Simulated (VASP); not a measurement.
# YN (Fm-3m) in VASP: optical spectrum with PBEsol+D3

Aim: the optical spectrum of YN with PBEsol+D3.

Program: VASP 6.6.1. These are calculated values, not measurements. Logs are shortened: lines on timing, memory, paths and dates and some standing lists are left out, and cuts for length are marked.

### Step 1. The structure

The structure is cubic, space group Fm-3m (No. 225). The conventional cell has a = 4.877 Å, b = 4.877 Å, c = 4.877 Å, α = 90.00°, β = 90.00°, γ = 90.00°. Y (site symmetry m-3m) is surrounded by 6 N at 2.44 Å. N (site symmetry m-3m) has 6 Y at 2.44 Å as nearest neighbours.

### Step 2. Optical spectrum, PBEsol+D3, spin-orbit coupling, no magnetisation

INCAR reads:

```
PREC = Accurate
ENCUT = 520
EDIFF = 1E-6
ISMEAR = 0
SIGMA = 0.05
LREAL = False
LASPH = True
NELM = 60
ALGO = Normal
ISIF = 2
LWAVE = False
LCHARG = False
MAGMOM = 0 0 0 0 0 0
LORBIT = 11
LSORBIT = True
GGA_COMPAT = False
LMAXMIX = 4
GGA = PS
IVDW = 11
LOPTICS = True
NBANDS = 112
NEDOS = 2000
CSHIFT = 0.05
```

KPOINTS reads:

```
regular mesh
0
Gamma
  7 7 7
```

POSCAR reads:

```
YN
1.0
    0.0000000000      2.4385000000      2.4385000000
    2.4385000000      0.0000000000      2.4385000000
    2.4385000000      2.4385000000      0.0000000000
Y N
1 1
Direct
    0.0000000000      0.0000000000      0.0000000000
    0.5000000000      0.5000000000      0.5000000000
```

Potentials or basis: VASP PAW PBE potentials, release 54 (Y_sv, N).

The run is started by

```sh
cat potpaw_PBE.54/Y_sv/POTCAR potpaw_PBE.54/N/POTCAR > POTCAR
mpirun -np 1 vasp_ncl > vasp.out
```

OUTCAR:

```text
PREC = Accurate
   ENCUT = 520
   EDIFF = 1E-6
   ISMEAR = 0
   LREAL = False
   LASPH = True
   NELM = 60
   ISIF = 2
   LORBIT = 11
   LSORBIT = True
   GGA = PS
   IVDW = 11
 IVDW          = 11

 ion  position               nearest neighbor table
   1  0.000  0.000  0.000-   2 2.44   2 2.44   2 2.44   2 2.44   2 2.44   2 2.44
   2  0.500  0.500  0.500-   1 2.44   1 2.44   1 2.44   1 2.44   1 2.44   1 2.44

  LATTYP: Found a face centered cubic cell.
 ALAT       =     4.8770000000

  Lattice vectors:

 A1 = (   0.0000000000,   2.4385000000,   2.4385000000)
 A2 = (   2.4385000000,   0.0000000000,   2.4385000000)
 A3 = (   2.4385000000,   2.4385000000,   0.0000000000)

Analysis of symmetry for initial positions (statically):
=====================================================================
 Subroutine PRICEL returns:
 Original cell was already a primitive cell.

 Routine SETGRP: Setting up the symmetry group for a
 face centered cubic supercell.

 Subroutine GETGRP returns: Found 48 space group operations
 (whereof 48 operations were pure point group operations)
 out of a pool of 48 trial point group operations.

The static configuration has the point symmetry O_h .

Analysis of symmetry for dynamics (positions and initial velocities):
=====================================================================
 Subroutine PRICEL returns:
 Original cell was already a primitive cell.

 Routine SETGRP: Setting up the symmetry group for a
 face centered cubic supercell.

 Subroutine GETGRP returns: Found 48 space group operations
 (whereof 48 operations were pure point group operations)
 out of a pool of 48 trial point group operations.

The dynamic configuration has the point symmetry O_h .

Analysis of structural, dynamic, and magnetic symmetry:
=====================================================================
 Subroutine PRICEL returns:
 Original cell was already a primitive cell.

 Routine SETGRP: Setting up the symmetry group for a
 face centered cubic supercell.

 Subroutine GETGRP returns: Found 48 space group operations
 (whereof 48 operations were pure point group operations)
 out of a pool of 48 trial point group operations.

The overall configuration has the point symmetry O_h .

 Subroutine INISYM returns: Found 48 space group operations
 (whereof 48 operations are pure point group operations),
 and found     1 'primitive' translations

----------------------------------------------------------------------------------------

                                     Primitive cell

  volume of cell :      29.0000

  direct lattice vectors                    reciprocal lattice vectors
     0.000000000  2.438500000  2.438500000    -0.205044084  0.205044084  0.205044084
     2.438500000  0.000000000  2.438500000     0.205044084 -0.205044084  0.205044084
     2.438500000  2.438500000  0.000000000     0.205044084  0.205044084 -0.205044084

  length of vectors
     3.448559772  3.448559772  3.448559772     0.355146772  0.355146772  0.355146772

  position of ions in fractional coordinates (direct lattice)
     0.000000000  0.000000000  0.000000000
     0.500000000  0.500000000  0.500000000

  ion indices of the primitive-cell ions
   primitive index   ion index
                 1           1
[... 777 lines left out ...]
    total drift:                                0.000000      0.000000      0.000000

  FREE ENERGIE OF THE ION-ELECTRON SYSTEM (eV)
  ---------------------------------------------------
  free  energy   TOTEN  =       -19.5499211226 eV

  energy  without entropy=      -19.5498866238  energy(sigma->0) =      -19.54990387

 electrical conductivity sigma (Mega S m-1) (frequency dependency in vasprun.xml)
  --------------------------------------------------------------------------------------
       0.000      -0.000      -0.000
       0.000       0.000       0.000
       0.000      -0.000       0.000

  frequency dependent IMAGINARY DIELECTRIC FUNCTION (independent particle, no local field effects) density-density
     E(ev)      X         Y         Z        XY        YZ        ZX
  --------------------------------------------------------------------------------------------------------------
     0.00000     0.00000     0.00000     0.00000    -0.00000    -0.00000     0.00000
     1.36742     4.14180     4.14180     4.14180    -0.00000    -0.00000     0.00000
     2.73484     1.54398     1.54398     1.54398    -0.00000    -0.00000     0.00000
     4.10226     4.13291     4.13291     4.13291    -0.00000    -0.00000     0.00000
     5.46967     5.95209     5.95209     5.95209     0.00000    -0.00000     0.00000
     6.83709     1.48919     1.48919     1.48919    -0.00000     0.00000    -0.00000
[... 92 lines left out ...]
   134.00700     0.00000     0.00000     0.00000    -0.00000    -0.00000     0.00000
   135.37442     0.00000     0.00000     0.00000    -0.00000    -0.00000     0.00000

  frequency dependent      REAL DIELECTRIC FUNCTION (independent particle, no local field effects) density-density
     E(ev)        X           Y           Z          XY          YZ          ZX
  --------------------------------------------------------------------------------------------------------------
     0.00000    35.25435    35.25435    35.25435    -0.00000    -0.00000     0.00000
     1.36742    14.78129    14.78129    14.78129    -0.00000    -0.00000     0.00000
     2.73484     1.25443     1.25443     1.25443     0.00000     0.00000    -0.00000
     4.10226     8.16697     8.16697     8.16697     0.00000     0.00000    -0.00000
     5.46967     5.13252     5.13252     5.13252    -0.00000    -0.00000    -0.00000
     6.83709     5.21037     5.21037     5.21037    -0.00000    -0.00000     0.00000
[... 92 lines left out ...]
   134.00700     0.95942     0.95942     0.95942    -0.00000     0.00000     0.00000
   135.37442     0.96028     0.96028     0.96028    -0.00000     0.00000     0.00000

  frequency dependent IMAGINARY DIELECTRIC FUNCTION (independent particle, no local field effects) current-current
     E(ev)      X         Y         Z        XY        YZ        ZX
  --------------------------------------------------------------------------------------------------------------
     0.00000     0.00000     0.00000     0.00000    -0.00000    -0.00000    -0.00000
     1.36742     4.59607     4.59607     4.59607    -0.00000    -0.00000    -0.00000
     2.73484     1.52143     1.52143     1.52143    -0.00000     0.00000    -0.00000
     4.10226     4.22463     4.22463     4.22463     0.00000     0.00000     0.00000
     5.46967     5.97986     5.97986     5.97986     0.00000     0.00000     0.00000
     6.83709     1.49593     1.49593     1.49593     0.00000     0.00000    -0.00000
[... 92 lines left out ...]
   134.00700    -0.00000    -0.00000    -0.00000     0.00000     0.00000     0.00000
   135.37442    -0.00000    -0.00000    -0.00000     0.00000     0.00000     0.00000

  frequency dependent      REAL DIELECTRIC FUNCTION (independent particle, no local field effects) current-current
     E(ev)        X           Y           Z          XY          YZ          ZX
  --------------------------------------------------------------------------------------------------------------
     0.00000    35.23827    35.23827    35.23827    -0.00000    -0.00000     0.00000
     1.36742    14.26168    14.26168    14.26168    -0.00000    -0.00000     0.00000
     2.73484     1.18797     1.18797     1.18797     0.00000     0.00000    -0.00000
     4.10226     8.03910     8.03910     8.03910     0.00000     0.00000    -0.00000
     5.46967     5.02353     5.02353     5.02353    -0.00000    -0.00000     0.00000
     6.83709     5.15659     5.15659     5.15659    -0.00000     0.00000    -0.00000
[... 92 lines left out ...]
   134.00700     0.95942     0.95942     0.95942    -0.00000    -0.00000    -0.00000
   135.37442     0.96028     0.96028     0.96028    -0.00000    -0.00000    -0.00000

 Spin-Orbit-Coupling matrix elements

 Ion:    1  E_soc:     -0.0943507
 l=   1
     0.0000000    -0.0155994    -0.0155994
    -0.0155994     0.0000000    -0.0155994
    -0.0155994    -0.0155994     0.0000000
 l=   2
     0.0000000    -0.0000194     0.0000000    -0.0000194    -0.0001063
    -0.0000194     0.0000000    -0.0000797    -0.0000194    -0.0000266
     0.0000000    -0.0000797     0.0000000    -0.0000797     0.0000000
    -0.0000194    -0.0000194    -0.0000797     0.0000000    -0.0000266
    -0.0001063    -0.0000266     0.0000000    -0.0000266     0.0000000
 l=   3
     0.0000000     0.0000000     0.0000000     0.0000000     0.0000000     0.0000000     0.0000000
     0.0000000     0.0000000     0.0000000     0.0000000     0.0000000     0.0000000     0.0000000
     0.0000000     0.0000000     0.0000000    -0.0000000     0.0000000     0.0000000     0.0000000
     0.0000000     0.0000000    -0.0000000     0.0000000    -0.0000000     0.0000000     0.0000000
     0.0000000     0.0000000     0.0000000    -0.0000000     0.0000000     0.0000000     0.0000000
     0.0000000     0.0000000     0.0000000     0.0000000     0.0000000     0.0000000     0.0000000
     0.0000000     0.0000000     0.0000000     0.0000000     0.0000000     0.0000000     0.0000000

 Ion:    2  E_soc:     -0.0001558
 l=   1
     0.0000000    -0.0000260    -0.0000260
    -0.0000260     0.0000000    -0.0000260
    -0.0000260    -0.0000260     0.0000000
 l=   2
     0.0000000     0.0000000     0.0000000     0.0000000     0.0000000
     0.0000000     0.0000000     0.0000000     0.0000000     0.0000000
     0.0000000     0.0000000     0.0000000     0.0000000     0.0000000
     0.0000000     0.0000000     0.0000000     0.0000000     0.0000000
     0.0000000     0.0000000     0.0000000     0.0000000     0.0000000
 l=   3
     0.0000000     0.0000000     0.0000000     0.0000000     0.0000000     0.0000000     0.0000000
     0.0000000     0.0000000     0.0000000     0.0000000     0.0000000     0.0000000     0.0000000
     0.0000000     0.0000000     0.0000000     0.0000000     0.0000000     0.0000000     0.0000000
     0.0000000     0.0000000     0.0000000     0.0000000     0.0000000     0.0000000     0.0000000
     0.0000000     0.0000000     0.0000000     0.0000000     0.0000000     0.0000000     0.0000000
     0.0000000     0.0000000     0.0000000     0.0000000     0.0000000     0.0000000     0.0000000
     0.0000000     0.0000000     0.0000000     0.0000000     0.0000000     0.0000000     0.0000000

 total charge

# of ion       s       p       d       f       tot
--------------------------------------------------
    1        2.197   6.560   1.084   0.096   9.938
    2        1.238   2.401   0.000   0.000   3.640
--------------------------------------------------
tot          3.435   8.962   1.084   0.096  13.577

 magnetization (x)

# of ion       s       p       d       f       tot
--------------------------------------------------
    1        0.000   0.000   0.000   0.000   0.000
    2        0.000   0.000   0.000   0.000   0.000
--------------------------------------------------
tot          0.000   0.000   0.000   0.000   0.000

 magnetization (y)

# of ion       s       p       d       f       tot
--------------------------------------------------
    1       -0.000   0.000   0.000   0.000   0.000
    2        0.000   0.000   0.000   0.000   0.000
--------------------------------------------------
tot         -0.000   0.000   0.000   0.000   0.000

 magnetization (z)

# of ion       s       p       d       f       tot
--------------------------------------------------
    1        0.000   0.000   0.000  -0.000   0.000
    2        0.000   0.000   0.000   0.000   0.000
--------------------------------------------------
tot          0.000   0.000   0.000  -0.000   0.000
```

Wall time 3.8 min (1 thread of Intel Xeon Platinum 8488C (Sapphire Rapids), shared host); peak memory 0.34 GiB.

What came out:

| Property | Result |
| --- | --- |
| Free energy | -19.5499 eV |
| Pressure | -4.9 GPa |
| Valence electrons inside the program's atomic spheres | Y 9.94; N 3.64 |
| Dispersion energy per atom | -0.190 eV |

Dielectric function (mean over the directions given):
| energy (eV) | real part | imaginary part |
| --- | --- | --- |
| 0.27 | 42.10 | 0.00 |
| 1.30 | 11.92 | 0.04 |
| 2.32 | 3.74 | 41.25 |
| 3.35 | 1.28 | 1.22 |
| 4.38 | 4.98 | 1.37 |
| 5.40 | 3.79 | 1.86 |
| 6.43 | 4.47 | 7.55 |
| 7.52 | 0.17 | 7.21 |
| 8.55 | -2.64 | 13.00 |
| 9.57 | -2.30 | 3.71 |
| 10.60 | -2.16 | 5.23 |
| 11.62 | -1.03 | 0.01 |
| 12.65 | 0.41 | 1.73 |
| 13.74 | 0.84 | 1.96 |
| 14.77 | -0.06 | 1.07 |
| 15.79 | 0.12 | 0.22 |
| 16.82 | -0.49 | 1.09 |
| 17.84 | 0.38 | 0.79 |
| 18.87 | 0.66 | 0.80 |
| 19.96 | 1.03 | 0.23 |

Caveat: spectra need much finer meshes, so this one isn't converged; independent-particle spectra lack excitons; the PAW data sets were made with another functional, which shifts forces and pressure a little.
